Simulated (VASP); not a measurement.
Set up this calculation in VASP 6.6.1, as the native input.

* Task: single point
* Functional: PBE
* Potentials or basis: VASP PAW PBE potentials, release 64 (Ba_sv, S)
* Cutoff: 520 eV
* k mesh: 4 × 4 × 4
* Occupations: gaussian, width 0.1 eV
* Spin: no spin polarisation
* Dipole correction: no
* Further INCAR settings: ALGO = Fast; EDIFF = 1e-06; NBANDS = 38

The structure of BaS3 lies in POSCAR:

```
BaS3
1.0
    6.9519550500      0.0000000000      0.0000000000
    0.0000000000      6.9519550500      0.0000000000
    0.0000000000      0.0000000000      4.2160114900
Ba S
2 6
Direct
    0.5000000000      0.5000000000      0.0000000000
    0.0000000000      0.0000000000      0.0000000000
    0.6778791300      0.8221208700      0.4751871600
    0.8221208700      0.3221208700      0.5248128400
    0.5000000000      0.0000000000      0.2115096000
    0.0000000000      0.5000000000      0.7884904000
    0.3221208700      0.1778791300      0.4751871600
    0.1778791300      0.6778791300      0.5248128400
```

The cell comes from a database or a generator and needn't be the stable form of this composition.

One way to write it, as run:

INCAR

```
PREC = Accurate
ENCUT = 520
EDIFF = 1E-6
ISMEAR = 0
SIGMA = 0.1
LREAL = False
LASPH = True
NELM = 100
ALGO = Fast
ISIF = 2
LWAVE = False
LCHARG = False
GGA = PE
NBANDS = 38
```

KPOINTS

```
Automatic mesh
0
Gamma
  4 4 4
```

Potentials or basis: VASP PAW PBE potentials, release 64 (Ba_sv, S).

Command:

```console
$ cat potpaw_PBE.64/Ba_sv/POTCAR potpaw_PBE.64/S/POTCAR > POTCAR
$ mpirun -np 1 vasp_std > vasp.out
```

Results of the run:

```yaml
Pressure: 0.8 GPa
Largest_force: 0.194 eV/Å
Band_gap_on_the_k_mesh: 1.45 eV, direct
```

Caveat: spin-orbit coupling is left out, which moves the levels of the heavy elements.

Wall time 3.1 min on 1 thread of Intel(R) Xeon(R) Platinum 8559C (Emerald Rapids) (shared host), peak memory 0.35 GiB.
